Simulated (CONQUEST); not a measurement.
**GeSe: single point with PBE**

The system is GeSe.

```xyz
8
Lattice="3.8200 0.0000 0.0000 0.0000 4.3800 0.0000 0.0000 0.0000 10.7900" Properties=species:S:1:pos:R:3 pbc="T T T"
Se    0.9550    2.2031    1.5969
Se    0.9550    4.3669    6.9919
Se    2.8650    0.0131    3.7981
Se    2.8650    2.1769    9.1931
Ge    0.9550    0.4643    9.4844
Ge    0.9550    1.7257    4.0894
Ge    2.8650    2.6543    6.7006
Ge    2.8650    3.9157    1.3056
```

- Program: CONQUEST 1.3
- Task: single point
- Functional: PBE
- Potentials or basis: PseudoDojo NC PBE, SZP, grid cutoff 120 Ha
- k mesh: 7 × 6 × 3
- Occupations: fermi-dirac, width 0.05 eV
- Spin: no spin polarisation
- Solver: diagonalisation
- SCF tolerance: 1e-06

The pressure is 7.2 GPa, the largest force is 1.001 eV/Å and the band gap on the k mesh is 0.61 eV, indirect (least direct gap 0.67 eV). The mulliken charges are Se -0.15; Ge +0.15 e.

Forces on the atoms (eV/Å):
```
Se   0.000 -0.584 -0.693
Se   0.000  0.584 -0.693
Se   0.000 -0.584  0.693
Se   0.000  0.584  0.693
Ge   0.000 -0.566  0.826
Ge   0.000  0.566  0.826
Ge   0.000 -0.566 -0.826
Ge   0.000  0.566 -0.826
```

Stress tensor (GPa, compression positive):
```
7.33 0.00 0.00
0.00 5.80 0.00
0.00 0.00 8.45
```

It took 52 s on 1 thread of Intel(R) Xeon(R) 6975P-C (Granite Rapids) (shared host), peak memory 0.99 GiB.

Caveat: the atomic basis is small; Mulliken charges move with the basis; an odd mesh through Γ misses points on the zone boundary, where band edges often lie; the basis of atomic orbitals isn't converged, which shifts pressures, moduli and gaps; forces of over 1 eV/Å show positions far from the minimum, so gaps and moduli don't describe the material at rest.
